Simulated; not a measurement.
# InP: a jump of F

Method: DFT PBEsol, scalar-relativistic, plane waves, PAW. Settings: 420 eV cutoff, 2×2×2 k-mesh, Gaussian smearing of 0.02 eV, no spin polarisation.

In a supercell of 12 host sites with charge -1, interstitial F hops to an equivalent place, moving 3.41 Å between the relaxed ends. Climbing-image nudged elastic band at fixed cell with images 0 (start) to 6 (end), the path measured over all atoms, converged to 0.05 eV/Å; the order of the saddle wasn't checked, and the small cell leaves errors of about a tenth of an eV.

Command:

```bash
dft run input.yaml --threads 4 --pin off --max-ram 8192MiB --backend cpu --events-out ev --progress --plain --runs-dir out
```

Input:

```yaml
crystal:
  lattice:
    - [0.0, 0.0, 6.8109863101]
    - [0.0, 7.185734029, 0.0]
    - [-6.223028214, -3.5928670145, 0.0]
  atoms:
    - { symbol: In, position: [0.4999947712, 0.3290818977, 0.329082438] }
    - { symbol: In, position: [0.4999986191, 1.0000026345, 0.670926611] }
    - { symbol: In, position: [0.4999943098, 0.6709230797, 1.0000030704] }
    - { symbol: In, position: [0.0015100988, 0.6920589635, 0.6920587112] }
    - { symbol: In, position: [0.0015103758, 0.3079345207, 0.9999969296] }
    - { symbol: In, position: [0.0015168088, 0.9999970108, 0.3079286734] }
    - { symbol: P, position: [0.8708082737, 0.3501373649, 0.3501370347] }
    - { symbol: P, position: [0.8708118263, 0.9999973655, 0.64985727] }
    - { symbol: P, position: [0.8708073375, 0.6498580236, 0.999996835] }
    - { symbol: P, position: [0.3750027435, 0.6601191197, 0.6601193802] }
    - { symbol: P, position: [0.3750023809, 0.3398852985, 1.0000031309] }
    - { symbol: P, position: [0.3750063983, 1.0000027892, 0.3398892577] }
    - { symbol: F, position: [0.1352170275, 2.015e-06, 2.4447e-06] }
total_charge: -1
basis:
  ecutwfc: 420
  xc_grid: 2
kpoints:
  mp_grid: { grid: [2, 2, 2], shift: [0.0, 0.0, 0.0] }
hamiltonian:
  xc: pbesol
scf:
  occupations: { method: gaussian, width: 0.02 }
output:
  forces: true
neb:
  images: 5
  f_tol: 0.05
  max_iterations: 70
  order_check: false
  final_atoms:
    - { symbol: In, position: [0.5015103758, 0.3079375911, 0.3079345207] }
    - { symbol: In, position: [0.5015100988, 1.0000002522, 0.6920589635] }
    - { symbol: In, position: [0.5015168088, 0.6920683373, 0.9999970108] }
    - { symbol: In, position: [-5.6902e-06, 0.6709200093, 0.6709230797] }
    - { symbol: In, position: [-1.3809e-06, 0.3290760235, 1.0000026345] }
    - { symbol: In, position: [-5.2288e-06, 0.9999994597, 0.3290818977] }
    - { symbol: P, position: [0.8750023809, 0.3398821676, 0.3398852985] }
    - { symbol: P, position: [0.8750027435, 0.9999997395, 0.6601191197] }
    - { symbol: P, position: [0.8750063983, 0.6601135315, 1.0000027892] }
    - { symbol: P, position: [0.3708073375, 0.6498611886, 0.6498580236] }
    - { symbol: P, position: [0.3708118263, 0.3501400956, 0.9999973655] }
    - { symbol: P, position: [0.3708082737, 1.0000003302, 0.3501373649] }
    - { symbol: F, position: [-0.3647829725, -4.297e-07, 2.015e-06] }
```

Course of the band:

| iteration | largest band force (eV/Å) | climbing image | energies over image 0 (eV) |
| --- | --- | --- | --- |
| 1 | 1.173 | none | 0.000 0.395 1.115 1.427 1.063 0.382 0.000 |
| 2 | 0.575 | none | 0.000 0.360 0.940 1.082 0.806 0.344 0.000 |
| 3 | 0.168 | 3 | 0.000 0.323 0.867 1.015 0.761 0.305 0.000 |
| 4 | 0.052 | 3 | 0.000 0.279 0.797 1.026 0.817 0.344 0.000 |
| 5 | 0.016 | 3 | 0.000 0.280 0.799 1.025 0.812 0.342 0.000 |

Final band:

```csv
image,path (Å),E − E(0) (eV),F x (Å),F y (Å),F z (Å),force on F (eV/Å)
0,0.00,0.000,0.000,0.000,0.921,0.00
1,0.53,0.280,0.000,0.000,0.391,0.89
2,1.06,0.799,0.000,0.000,-0.156,0.78
3,1.60,1.025,0.000,0.000,-0.704,0.00
4,2.22,0.812,0.000,0.000,-1.336,0.56
5,2.84,0.342,0.000,0.000,-1.928,0.76
6,3.46,0.000,0.000,0.000,-2.485,0.00
```

Barrier 1.02 eV. The run took 79 s on 4 threads of Intel(R) Xeon(R) CPU @ 2.80GHz (Skylake/Cascade Lake), on a shared host, peak memory 1.4 GiB.